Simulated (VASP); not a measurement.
# ZrTiN2 (P4/mmm) in VASP: notebook, part 3 of 7

VASP 6.6.1. Earlier steps stand in the parts before.

### 24 Equation of state, PBE, 10.79 Å³/atom

Input file INCAR:

```
SYSTEM = ZrTiN2
PREC = Accurate
ENCUT = 450
EDIFF = 1E-6
ISMEAR = 0
SIGMA = 0.05
LREAL = .FALSE.
LASPH = .TRUE.
NELM = 100
ALGO = Normal
ISIF = 2
LWAVE = .FALSE.
LCHARG = .FALSE.
GGA = PE
ADDGRID = .FALSE.
```

Input file KPOINTS:

```
Automatic mesh
0
G
  3 3 3
  0 0 0
```

Input file POSCAR:

```
ZrTiN2
1.0
    3.1268343235      0.0000000000      0.0000000000
    0.0000000000      3.1268343235      0.0000000000
    0.0000000000      0.0000000000      4.4146128189
Zr Ti N
1 1 2
Direct
    0.0000000000      0.0000000000      0.0000000000
    0.5000000000      0.5000000000      0.5000000000
    0.5000000000      0.5000000000      0.0000000000
    0.0000000000      0.0000000000      0.5000000000
```

Potentials or basis: VASP PAW PBE potentials, release 64 (Zr_sv, Ti_sv, N).

Launch:

```sh
$ cat potpaw_PBE.64/Zr_sv/POTCAR potpaw_PBE.64/Ti_sv/POTCAR potpaw_PBE.64/N/POTCAR > POTCAR
$ mpirun -np 1 vasp_std > vasp.out
```

It took 4.2 s on 1 thread of Intel Xeon 6975P-C (Granite Rapids), shared host; peak memory 0.14 GiB.

These settings aren't checked as converged: the numbers below hold their error.

What came out:

| Quantity | Value |
| --- | --- |
| Free energy | -39.5170 eV |
| Band gap on the k mesh | none (metal or under the smearing width) |

Caveat: the k mesh is coarse (spacing up to 0.67 Å⁻¹), so the values aren't converged; the cutoff is under 1.25 times the usual one of these potentials, so pressure, stress and relaxed cells hold a basis-set (Pulay) error.

### 25 Equation of state, PBE, 11.46 Å³/atom

INCAR is that of step 24.

KPOINTS is that of step 24.

Input file POSCAR:

```
ZrTiN2
1.0
    3.1900197172      0.0000000000      0.0000000000
    0.0000000000      3.1900197172      0.0000000000
    0.0000000000      0.0000000000      4.5038209510
Zr Ti N
1 1 2
Direct
    0.0000000000      0.0000000000      0.0000000000
    0.5000000000      0.5000000000      0.5000000000
    0.5000000000      0.5000000000      0.0000000000
    0.0000000000      0.0000000000      0.5000000000
```

Launch:

```sh
$ cat potpaw_PBE.64/Zr_sv/POTCAR potpaw_PBE.64/Ti_sv/POTCAR potpaw_PBE.64/N/POTCAR > POTCAR
$ mpirun -np 1 vasp_std > vasp.out
```

It took 4.2 s on 1 thread of Intel Xeon 6975P-C (Granite Rapids), shared host; peak memory 0.14 GiB.

These settings aren't checked as converged: the numbers below hold their error.

What came out:

```
Free energy            : -39.4988 eV
Band gap on the k mesh : none (metal or under the smearing width)
```

Caveat: the k mesh is coarse (spacing up to 0.66 Å⁻¹), so the values aren't converged; the cutoff is under 1.25 times the usual one of these potentials, so pressure, stress and relaxed cells hold a basis-set (Pulay) error.

### 26 Equation of state, PBE, 10.79 Å³/atom

INCAR, as its differences from that of step 25:

```diff
@@ -2,3 +2,3 @@
 PREC = Accurate
-ENCUT = 450
+ENCUT = 350
 EDIFF = 1E-6
```

Input file KPOINTS:

```
Automatic mesh
0
G
  4 4 3
  0 0 0
```

Input file POSCAR:

```
ZrTiN2
1.0
    3.1268343235      0.0000000000      0.0000000000
    0.0000000000      3.1268343235      0.0000000000
    0.0000000000      0.0000000000      4.4146128189
Zr Ti N
1 1 2
Direct
    0.0000000000      0.0000000000      0.0000000000
    0.5000000000      0.5000000000      0.5000000000
    0.5000000000      0.5000000000      0.0000000000
    0.0000000000      0.0000000000      0.5000000000
```

Launch:

```sh
$ cat potpaw_PBE.64/Zr_sv/POTCAR potpaw_PBE.64/Ti_sv/POTCAR potpaw_PBE.64/N/POTCAR > POTCAR
$ mpirun -np 1 vasp_std > vasp.out
```

Run time: 5 s. Hardware: 1 thread of Intel Xeon 6975P-C (Granite Rapids), shared host; peak memory 0.13 GiB.

The run converged, but a check on its numbers failed (symmetry, net force, bounds or a known fault of this set-up), so they aren't taken as properties of the crystal.

Caveat: the k mesh is coarse (spacing up to 0.50 Å⁻¹), so the values aren't converged; the cutoff lies under the usual one of these potentials, so the numbers hold a large basis-set error.

### 27 Equation of state, PBE, 11.46 Å³/atom

INCAR is that of step 26.

KPOINTS is that of step 26.

Input file POSCAR:

```
ZrTiN2
1.0
    3.1900197172      0.0000000000      0.0000000000
    0.0000000000      3.1900197172      0.0000000000
    0.0000000000      0.0000000000      4.5038209510
Zr Ti N
1 1 2
Direct
    0.0000000000      0.0000000000      0.0000000000
    0.5000000000      0.5000000000      0.5000000000
    0.5000000000      0.5000000000      0.0000000000
    0.0000000000      0.0000000000      0.5000000000
```

Potentials or basis: VASP PAW PBE potentials, release 64 (Zr_sv, Ti_sv, N).

Launch:

```sh
$ cat potpaw_PBE.64/Zr_sv/POTCAR potpaw_PBE.64/Ti_sv/POTCAR potpaw_PBE.64/N/POTCAR > POTCAR
$ mpirun -np 1 vasp_std > vasp.out
```

Run time: 5.1 s. Hardware: 1 thread of Intel Xeon 6975P-C (Granite Rapids), shared host; peak memory 0.13 GiB.

The run converged, but a check on its numbers failed (symmetry, net force, bounds or a known fault of this set-up), so they aren't taken as properties of the crystal.

Caveat: the k mesh is coarse (spacing up to 0.49 Å⁻¹), so the values aren't converged; the cutoff lies under the usual one of these potentials, so the numbers hold a large basis-set error.

### 28 Equation of state, PBE, 10.79 Å³/atom

INCAR, as its differences from that of step 27:

```diff
@@ -2,3 +2,3 @@
 PREC = Accurate
-ENCUT = 350
+ENCUT = 550
 EDIFF = 1E-6
```

Input file KPOINTS:

```
Automatic mesh
0
G
  3 3 3
  0 0 0
```

Input file POSCAR:

```
ZrTiN2
1.0
    3.1268343235      0.0000000000      0.0000000000
    0.0000000000      3.1268343235      0.0000000000
    0.0000000000      0.0000000000      4.4146128189
Zr Ti N
1 1 2
Direct
    0.0000000000      0.0000000000      0.0000000000
    0.5000000000      0.5000000000      0.5000000000
    0.5000000000      0.5000000000      0.0000000000
    0.0000000000      0.0000000000      0.5000000000
```

Launch:

```sh
$ cat potpaw_PBE.64/Zr_sv/POTCAR potpaw_PBE.64/Ti_sv/POTCAR potpaw_PBE.64/N/POTCAR > POTCAR
$ mpirun -np 1 vasp_std > vasp.out
```

Wall time 4.1 s (1 thread of Intel Xeon 6975P-C (Granite Rapids), shared host); peak memory 0.15 GiB.

The run converged, but some of its settings lie outside the range that counts as converged, so its numbers aren't taken as properties of the crystal.

What came out:

```
Free energy            : -39.5122 eV
Pressure               : 6.6 GPa
Band gap on the k mesh : none (metal or under the smearing width)
```

Caveat: the k mesh is coarse (spacing up to 0.67 Å⁻¹), so the values aren't converged.

### 29 Equation of state, PBE, 11.46 Å³/atom

INCAR is that of step 28.

KPOINTS is that of step 28.

Input file POSCAR:

```
ZrTiN2
1.0
    3.1900197172      0.0000000000      0.0000000000
    0.0000000000      3.1900197172      0.0000000000
    0.0000000000      0.0000000000      4.5038209510
Zr Ti N
1 1 2
Direct
    0.0000000000      0.0000000000      0.0000000000
    0.5000000000      0.5000000000      0.5000000000
    0.5000000000      0.5000000000      0.0000000000
    0.0000000000      0.0000000000      0.5000000000
```

Launch:

```sh
$ cat potpaw_PBE.64/Zr_sv/POTCAR potpaw_PBE.64/Ti_sv/POTCAR potpaw_PBE.64/N/POTCAR > POTCAR
$ mpirun -np 1 vasp_std > vasp.out
```

It took 4.6 s on 1 thread of Intel Xeon 6975P-C (Granite Rapids), shared host; peak memory 0.15 GiB.

These settings aren't checked as converged: the numbers below hold their error.

Results:

| Property | Result |
| --- | --- |
| Free energy | -39.4933 eV |
| Pressure | -8.4 GPa |
| Band gap on the k mesh | none (metal or under the smearing width) |

Caveat: the k mesh is coarse (spacing up to 0.66 Å⁻¹), so the values aren't converged.

### 30 Equation of state, PBE, 10.79 Å³/atom

INCAR, as its differences from that of step 29:

```diff
@@ -2,3 +2,3 @@
 PREC = Accurate
-ENCUT = 550
+ENCUT = 400
 EDIFF = 1E-6
```

Input file KPOINTS:

```
Automatic mesh
0
G
  4 4 3
  0 0 0
```

Input file POSCAR:

```
ZrTiN2
1.0
    3.1268343235      0.0000000000      0.0000000000
    0.0000000000      3.1268343235      0.0000000000
    0.0000000000      0.0000000000      4.4146128189
Zr Ti N
1 1 2
Direct
    0.0000000000      0.0000000000      0.0000000000
    0.5000000000      0.5000000000      0.5000000000
    0.5000000000      0.5000000000      0.0000000000
    0.0000000000      0.0000000000      0.5000000000
```

Potentials or basis: VASP PAW PBE potentials, release 64 (Zr_sv, Ti_sv, N).

Launch:

```sh
$ cat potpaw_PBE.64/Zr_sv/POTCAR potpaw_PBE.64/Ti_sv/POTCAR potpaw_PBE.64/N/POTCAR > POTCAR
$ mpirun -np 1 vasp_std > vasp.out
```

It took 4.8 s on 1 thread of Intel Xeon 6975P-C (Granite Rapids), shared host; peak memory 0.13 GiB.

These settings aren't checked as converged: the numbers below hold their error.

Results:

```yaml
Free_energy: -39.5334 eV
Band_gap_on_the_k_mesh: none (metal or under the smearing width)
```

Caveat: the k mesh is coarse (spacing up to 0.50 Å⁻¹), so the values aren't converged; the cutoff is under 1.25 times the usual one of these potentials, so pressure, stress and relaxed cells hold a basis-set (Pulay) error.

### 31 Equation of state, PBE, 11.46 Å³/atom

INCAR is that of step 30.

KPOINTS is that of step 30.

Input file POSCAR:

```
ZrTiN2
1.0
    3.1900197172      0.0000000000      0.0000000000
    0.0000000000      3.1900197172      0.0000000000
    0.0000000000      0.0000000000      4.5038209510
Zr Ti N
1 1 2
Direct
    0.0000000000      0.0000000000      0.0000000000
    0.5000000000      0.5000000000      0.5000000000
    0.5000000000      0.5000000000      0.0000000000
    0.0000000000      0.0000000000      0.5000000000
```

Launch:

```sh
$ cat potpaw_PBE.64/Zr_sv/POTCAR potpaw_PBE.64/Ti_sv/POTCAR potpaw_PBE.64/N/POTCAR > POTCAR
$ mpirun -np 1 vasp_std > vasp.out
```

It took 5.3 s on 1 thread of Intel Xeon 6975P-C (Granite Rapids), shared host; peak memory 0.14 GiB.

These settings aren't checked as converged: the numbers below hold their error.

What came out:

```
Free energy            : -39.5204 eV
Band gap on the k mesh : none (metal or under the smearing width)
```

Caveat: the k mesh is coarse (spacing up to 0.49 Å⁻¹), so the values aren't converged; the cutoff is under 1.25 times the usual one of these potentials, so pressure, stress and relaxed cells hold a basis-set (Pulay) error.

### 32 Equation of state, PBE, 10.79 Å³/atom

INCAR, as its differences from that of step 31:

```diff
@@ -2,3 +2,3 @@
 PREC = Accurate
-ENCUT = 400
+ENCUT = 250
 EDIFF = 1E-6
```

Input file KPOINTS:

```
Automatic mesh
0
G
  5 5 4
  0 0 0
```

Input file POSCAR:

```
ZrTiN2
1.0
    3.1268343235      0.0000000000      0.0000000000
    0.0000000000      3.1268343235      0.0000000000
    0.0000000000      0.0000000000      4.4146128189
Zr Ti N
1 1 2
Direct
    0.0000000000      0.0000000000      0.0000000000
    0.5000000000      0.5000000000      0.5000000000
    0.5000000000      0.5000000000      0.0000000000
    0.0000000000      0.0000000000      0.5000000000
```

Launch:

```sh
$ cat potpaw_PBE.64/Zr_sv/POTCAR potpaw_PBE.64/Ti_sv/POTCAR potpaw_PBE.64/N/POTCAR > POTCAR
$ mpirun -np 1 vasp_std > vasp.out
```

Run time: 3.6 s. Hardware: 1 thread of Intel Xeon 6975P-C (Granite Rapids), shared host; peak memory 0.12 GiB.

The run converged, but a check on its numbers failed (symmetry, net force, bounds or a known fault of this set-up), so they aren't taken as properties of the crystal.

Caveat: the k mesh is coarse (spacing up to 0.40 Å⁻¹), so the values aren't converged; the cutoff lies under the usual one of these potentials, so the numbers hold a large basis-set error; the cell as given lies far from equilibrium.

### 33 Equation of state, PBE, 11.46 Å³/atom

INCAR is that of step 32.

KPOINTS is that of step 32.

Input file POSCAR:

```
ZrTiN2
1.0
    3.1900197172      0.0000000000      0.0000000000
    0.0000000000      3.1900197172      0.0000000000
    0.0000000000      0.0000000000      4.5038209510
Zr Ti N
1 1 2
Direct
    0.0000000000      0.0000000000      0.0000000000
    0.5000000000      0.5000000000      0.5000000000
    0.5000000000      0.5000000000      0.0000000000
    0.0000000000      0.0000000000      0.5000000000
```

Potentials or basis: VASP PAW PBE potentials, release 64 (Zr_sv, Ti_sv, N).

Launch:

```sh
$ cat potpaw_PBE.64/Zr_sv/POTCAR potpaw_PBE.64/Ti_sv/POTCAR potpaw_PBE.64/N/POTCAR > POTCAR
$ mpirun -np 1 vasp_std > vasp.out
```

Run time: 3.7 s. Hardware: 1 thread of Intel Xeon 6975P-C (Granite Rapids), shared host; peak memory 0.12 GiB.

The run converged, but a check on its numbers failed (symmetry, net force, bounds or a known fault of this set-up), so they aren't taken as properties of the crystal.

Caveat: the k mesh is coarse (spacing up to 0.39 Å⁻¹), so the values aren't converged; the cutoff lies under the usual one of these potentials, so the numbers hold a large basis-set error; the cell as given lies far from equilibrium.

### 34 Equation of state, PBE, 10.79 Å³/atom

INCAR, as its differences from that of step 33:

```diff
@@ -2,3 +2,3 @@
 PREC = Accurate
-ENCUT = 250
+ENCUT = 450
 EDIFF = 1E-6
```

Input file KPOINTS:

```
Automatic mesh
0
G
  4 4 3
  0 0 0
```

Input file POSCAR:

```
ZrTiN2
1.0
    3.1268343235      0.0000000000      0.0000000000
    0.0000000000      3.1268343235      0.0000000000
    0.0000000000      0.0000000000      4.4146128189
Zr Ti N
1 1 2
Direct
    0.0000000000      0.0000000000      0.0000000000
    0.5000000000      0.5000000000      0.5000000000
    0.5000000000      0.5000000000      0.0000000000
    0.0000000000      0.0000000000      0.5000000000
```

Launch:

```sh
$ cat potpaw_PBE.64/Zr_sv/POTCAR potpaw_PBE.64/Ti_sv/POTCAR potpaw_PBE.64/N/POTCAR > POTCAR
$ mpirun -np 1 vasp_std > vasp.out
```

Wall time 5.3 s (1 thread of Intel Xeon 6975P-C (Granite Rapids), shared host); peak memory 0.15 GiB.

These settings aren't checked as converged: the numbers below hold their error.

What came out:

| Quantity | Value |
| --- | --- |
| Free energy | -39.5416 eV |
| Band gap on the k mesh | none (metal or under the smearing width) |

Caveat: the k mesh is coarse (spacing up to 0.50 Å⁻¹), so the values aren't converged; the cutoff is under 1.25 times the usual one of these potentials, so pressure, stress and relaxed cells hold a basis-set (Pulay) error.

### 35 Equation of state, PBE, 11.46 Å³/atom

INCAR is that of step 34.

KPOINTS is that of step 34.

Input file POSCAR:

```
ZrTiN2
1.0
    3.1900197172      0.0000000000      0.0000000000
    0.0000000000      3.1900197172      0.0000000000
    0.0000000000      0.0000000000      4.5038209510
Zr Ti N
1 1 2
Direct
    0.0000000000      0.0000000000      0.0000000000
    0.5000000000      0.5000000000      0.5000000000
    0.5000000000      0.5000000000      0.0000000000
    0.0000000000      0.0000000000      0.5000000000
```

Launch:

```sh
$ cat potpaw_PBE.64/Zr_sv/POTCAR potpaw_PBE.64/Ti_sv/POTCAR potpaw_PBE.64/N/POTCAR > POTCAR
$ mpirun -np 1 vasp_std > vasp.out
```

It took 5.7 s on 1 thread of Intel Xeon 6975P-C (Granite Rapids), shared host; peak memory 0.14 GiB.

The run converged, but some of its settings lie outside the range that counts as converged, so its numbers aren't taken as properties of the crystal.

What came out:

- Free energy: -39.5210 eV
- Band gap on the k mesh: none (metal or under the smearing width)

Caveat: the k mesh is coarse (spacing up to 0.49 Å⁻¹), so the values aren't converged; the cutoff is under 1.25 times the usual one of these potentials, so pressure, stress and relaxed cells hold a basis-set (Pulay) error.

### 36 Equation of state, PBE, 10.79 Å³/atom

INCAR, as its differences from that of step 35:

```diff
@@ -5,3 +5,3 @@
 ISMEAR = 0
-SIGMA = 0.05
+SIGMA = 0.5
 LREAL = .FALSE.
```

KPOINTS is that of step 35.

Input file POSCAR:

```
ZrTiN2
1.0
    3.1268343235      0.0000000000      0.0000000000
    0.0000000000      3.1268343235      0.0000000000
    0.0000000000      0.0000000000      4.4146128189
Zr Ti N
1 1 2
Direct
    0.0000000000      0.0000000000      0.0000000000
    0.5000000000      0.5000000000      0.5000000000
    0.5000000000      0.5000000000      0.0000000000
    0.0000000000      0.0000000000      0.5000000000
```

Potentials or basis: VASP PAW PBE potentials, release 64 (Zr_sv, Ti_sv, N).

Launch:

```sh
$ cat potpaw_PBE.64/Zr_sv/POTCAR potpaw_PBE.64/Ti_sv/POTCAR potpaw_PBE.64/N/POTCAR > POTCAR
$ mpirun -np 1 vasp_std > vasp.out
```

Run time: 5.8 s. Hardware: 1 thread of Intel Xeon 6975P-C (Granite Rapids), shared host; peak memory 0.15 GiB.

These settings aren't checked as converged: the numbers below hold their error.

Results:

```yaml
Free_energy: -39.6960 eV
Band_gap_on_the_k_mesh: none (metal or under the smearing width)
```

Caveat: the k mesh is coarse (spacing up to 0.50 Å⁻¹), so the values aren't converged; the cutoff is under 1.25 times the usual one of these potentials, so pressure, stress and relaxed cells hold a basis-set (Pulay) error.

### 37 Equation of state, PBE, 11.46 Å³/atom

INCAR is that of step 36.

KPOINTS is that of step 36.

Input file POSCAR:

```
ZrTiN2
1.0
    3.1900197172      0.0000000000      0.0000000000
    0.0000000000      3.1900197172      0.0000000000
    0.0000000000      0.0000000000      4.5038209510
Zr Ti N
1 1 2
Direct
    0.0000000000      0.0000000000      0.0000000000
    0.5000000000      0.5000000000      0.5000000000
    0.5000000000      0.5000000000      0.0000000000
    0.0000000000      0.0000000000      0.5000000000
```

Launch:

```sh
$ cat potpaw_PBE.64/Zr_sv/POTCAR potpaw_PBE.64/Ti_sv/POTCAR potpaw_PBE.64/N/POTCAR > POTCAR
$ mpirun -np 1 vasp_std > vasp.out
```

Run time: 6.9 s. Hardware: 1 thread of Intel Xeon 6975P-C (Granite Rapids), shared host; peak memory 0.15 GiB.

The run converged, but some of its settings lie outside the range that counts as converged, so its numbers aren't taken as properties of the crystal.

Results:

```
Free energy            : -39.6831 eV
Band gap on the k mesh : none (metal or under the smearing width)
```

Caveat: the k mesh is coarse (spacing up to 0.49 Å⁻¹), so the values aren't converged; the cutoff is under 1.25 times the usual one of these potentials, so pressure, stress and relaxed cells hold a basis-set (Pulay) error.

### 38 Equation of state, PBE, 10.79 Å³/atom

INCAR, as its differences from that of step 37:

```diff
@@ -5,3 +5,3 @@
 ISMEAR = 0
-SIGMA = 0.5
+SIGMA = 0.2
 LREAL = .FALSE.
```

KPOINTS is that of step 37.

Input file POSCAR:

```
ZrTiN2
1.0
    3.1268343235      0.0000000000      0.0000000000
    0.0000000000      3.1268343235      0.0000000000
    0.0000000000      0.0000000000      4.4146128189
Zr Ti N
1 1 2
Direct
    0.0000000000      0.0000000000      0.0000000000
    0.5000000000      0.5000000000      0.5000000000
    0.5000000000      0.5000000000      0.0000000000
    0.0000000000      0.0000000000      0.5000000000
```

Launch:

```sh
$ cat potpaw_PBE.64/Zr_sv/POTCAR potpaw_PBE.64/Ti_sv/POTCAR potpaw_PBE.64/N/POTCAR > POTCAR
$ mpirun -np 1 vasp_std > vasp.out
```

It took 5.6 s on 1 thread of Intel Xeon 6975P-C (Granite Rapids), shared host; peak memory 0.14 GiB.

The run converged, but some of its settings lie outside the range that counts as converged, so its numbers aren't taken as properties of the crystal.

What came out:

```yaml
Free_energy: -39.5774 eV
Band_gap_on_the_k_mesh: none (metal or under the smearing width)
```

Caveat: the k mesh is coarse (spacing up to 0.50 Å⁻¹), so the values aren't converged; the cutoff is under 1.25 times the usual one of these potentials, so pressure, stress and relaxed cells hold a basis-set (Pulay) error.

### 39 Equation of state, PBE, 11.46 Å³/atom

INCAR is that of step 38.

KPOINTS is that of step 38.

Input file POSCAR:

```
ZrTiN2
1.0
    3.1900197172      0.0000000000      0.0000000000
    0.0000000000      3.1900197172      0.0000000000
    0.0000000000      0.0000000000      4.5038209510
Zr Ti N
1 1 2
Direct
    0.0000000000      0.0000000000      0.0000000000
    0.5000000000      0.5000000000      0.5000000000
    0.5000000000      0.5000000000      0.0000000000
    0.0000000000      0.0000000000      0.5000000000
```

Potentials or basis: VASP PAW PBE potentials, release 64 (Zr_sv, Ti_sv, N).

Launch:

```sh
$ cat potpaw_PBE.64/Zr_sv/POTCAR potpaw_PBE.64/Ti_sv/POTCAR potpaw_PBE.64/N/POTCAR > POTCAR
$ mpirun -np 1 vasp_std > vasp.out
```

Run time: 5.3 s. Hardware: 1 thread of Intel Xeon 6975P-C (Granite Rapids), shared host; peak memory 0.15 GiB.

These settings aren't checked as converged: the numbers below hold their error.

Results:

| Property | Result |
| --- | --- |
| Free energy | -39.5580 eV |
| Band gap on the k mesh | none (metal or under the smearing width) |

Caveat: the k mesh is coarse (spacing up to 0.49 Å⁻¹), so the values aren't converged; the cutoff is under 1.25 times the usual one of these potentials, so pressure, stress and relaxed cells hold a basis-set (Pulay) error.

(Part 3 of 7 ends here.)
